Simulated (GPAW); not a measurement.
Ti2GaC: changing the functional

```xyz
8
Lattice="3.0705 0.0000 0.0000 -1.5352 2.6591 0.0000 0.0000 0.0000 13.3367" Properties=species:S:1:pos:R:3 pbc="T T T"
Ga    1.5352    0.8864    3.3342
Ga    0.0000    1.7727   10.0025
Ti    0.0000    1.7727    5.5220
Ti    1.5352    0.8864   12.1903
Ti    1.5352    0.8864    7.8148
Ti    0.0000    1.7727    1.1464
C     0.0000    0.0000    0.0000
C     0.0000    0.0000    6.6684
```

The cell comes from a database or a generator and needn't be the stable form of this composition.

Kept alike: task band structure; k mesh 7 × 7 × 2; occupations fermi-dirac, width 0.05 eV; no spin polarisation. Program: GPAW, potentials by row: the program's PAW data sets (release 1.2.1) made for this functional (LDA); PAW data sets generated for this functional (PBEsol); GPAW PAW data sets (gpaw-data 1.2.1) (r2SCAN on files made for PBE), cutoff 800 eV. The mesh is that of the run's cell of 8 atoms. No spin-orbit coupling.

| run | pressure (GPa) |
| --- | --- |
| A | 0.01 |
| B | -3.29 |
| C | -7.70 |

Pressure is positive in compression; the values hold the error of the finite cutoff, so their zero can differ a little from the energy's minimum. For a metal such a mesh leaves the last digits unconverged.

Question: The runs differ in the functional (and the potentials named above) alone: LDA; PBEsol; r2SCAN. Which run is which?

Answer: Run A is r2SCAN; run B is PBEsol; run C is LDA. The pressure runs from -7.70 (LDA) to 0.01 GPa (r2SCAN).

Wall times with 8 atoms in the input: LDA band structure, 10 min on one thread of Arm Neoverse V1; PBEsol band structure, 12 min on one thread of Arm Neoverse V1; r2SCAN band structure, 23 min on one thread of Arm Neoverse V2. This isn't a like-for-like benchmark. The hosts were shared, so the times are rough.
